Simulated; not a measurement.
# B2W under strong compression

```
CELL_PARAMETERS angstrom
3.02000 0.00000 0.00000
-1.51000 2.61540 0.00000
0.00000 0.00000 3.05000
ATOMIC_POSITIONS crystal
B 0.33333 0.66667 0.50000
B 0.66667 0.33333 0.50000
W 0.00000 0.00000 0.00000
```

The base volume is that of a database entry, so it needn't be at zero pressure; the structure needn't be the stable phase, at rest or compressed.

Its volume is scaled at fixed shape and fractional positions.

Level of theory: DFT with PBE, scalar-relativistic, in the program; a Γ-centred 14×14×12 k mesh, Fermi–Dirac smearing of 0.05 eV, no spin polarisation. LAPW: all electrons, basis error target 1 meV/atom; PAW: frozen-core files, cutoff 420 eV; crystal datasets: all electrons, by PAW datasets that the program makes for each cell.

Energies are extrapolated to zero smearing and count from the unscaled cell; pressure is positive in compression; gaps take the mesh and a band path. No temperature or zero-point motion is included.

Spin–orbit coupling is left out, which matters for the heavy atoms.

| V/V0 | V (Å³/atom) | P LAPW (GPa) | ΔE LAPW (eV/atom) | P PAW − LAPW (GPa) | ΔE PAW − LAPW (meV/atom) |
| --- | --- | --- | --- | --- | --- |
| 1.00 | 8.03 | 37.5 | 0.000 | 0.07 | 0.0 |
| 0.85 | 6.83 | 141.5 | 0.626 | 0.58 | 2.1 |
| 0.75 | 6.02 | ? | 1.628 | 1.30 | 6.7 |
| 0.45 | 3.61 | ? | 13.127 | 13.65 | 86.1 |

**Question.** Give the missing entry: row "0.45", column "P LAPW (GPa)".

**Answer.** 1704.

**Question.** Fill in "P LAPW (GPa)" for the row "0.75".

**Answer.** 269.8.

**Question.** At the smallest volume, how far do crystal datasets lie from LAPW in pressure?

**Answer.** crystal datasets: +0.01 GPa, on a LAPW pressure of 1704 GPa.

**Question.** How do the Löwdin populations by LAPW change from the unscaled cell to the last row?

**Answer.** B 1s 1.99 → 1.95, B 2s 0.70 → 0.48, W 5s 1.93 → 1.80, W 5p 5.98 → 5.92, W 5d 4.99 → 5.61 electrons an atom. These are projections on the shells that the free atoms fill; 0.06 e a cell lies outside them at the start and 0.12 e at the end.

Run times: 9 timed runs behind this (inputs of 3 atoms) took 1.9 to 33 s of wall time each (median 14 s), on one thread of AMD EPYC 9R45 (Zen 5). Launch command: `dft run input.yaml --threads 1 --pin off --max-ram 3072MiB --backend cpu --events-out ev --progress --plain --runs-dir out`. The hosts were shared, so the times are rough. The program was a development build.
